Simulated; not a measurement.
## Rh2O3 — field gradients at the nuclei

The cell is a Materials Project structure (computed, not necessarily an observed phase) whose atoms were relaxed with PBE, the cell held.

Space group R-3c:H (No. 167); a = 5.1432, c = 13.8875 Å, γ = 120.00°.

```
site  Wyckoff  site symmetry       x       y       z
  Rh      12c             3.  0.0000  0.0000  0.3495
   O      18e             .2  0.6334  0.6667  0.9167
```

One atom of each set is listed; the run and its k-mesh use a cell of 10 atoms with edges of 5.50, 5.50, 5.50 Å.

Method: Kohn–Sham DFT, PBE, plane waves and PAW, scalar-relativistic, 420 eV cutoff, Γ-centred 6×6×6 k-points, Fermi–Dirac smearing 0.01 eV.

Conventions: |V_zz| ≥ |V_yy| ≥ |V_xx|, η = (V_xx − V_yy)/V_zz, C_Q = eQV_zz/h.

¹⁷O: I = 5/2, Q = -25.58 mb. Nuclear quadrupole moments: year-2017 set (Pyykkö).

(1) Give the quadrupolar parameters of the distinct sites.

Answers

(1) 

```csv
site,atoms,first shell,"V_xx, V_yy, V_zz (10²¹ V/m²)",η,C_Q (MHz)
Rh,4,6 O at 2.03–2.07 Å,"-0.061, -0.061, 0.12",0.00,–
O,6,4 Rh at 2.03–2.07 Å,"1.92, 3.37, -5.29",0.27,3.27
```

An axis of threefold or higher order runs through Rh, so V_zz lies along it and η is zero.

Rh has no stable isotope with a ground-state quadrupole moment in the table, so no C_Q is given.

At this cell the PBE pressure is 5 GPa, so with PBE the cell would grow if it were relaxed. The entry's cell may itself be off. Without spin–orbit coupling (the program notes it for Rh) the gradients can shift by some per cent, and by up to a factor of two, as the program warns. With these PAW files V_zz is typically within 2 to 3 % of all-electron values, but misses above 10 % occur on Rh. With a gap of 0.6 eV on this mesh, small gradients can still move by 0.1 × 10²¹ V/m² or more as the k-mesh gets denser.

The relaxation (3 steps) took 24 s of wall time (24 s of CPU time) and 0.5 GiB at its peak, on 1 thread of Arm Neoverse V2 (aarch64; 8 cores open to the job, memory cap 3.0 GiB, no GPU), a shared host with a load of 0.1 a core.
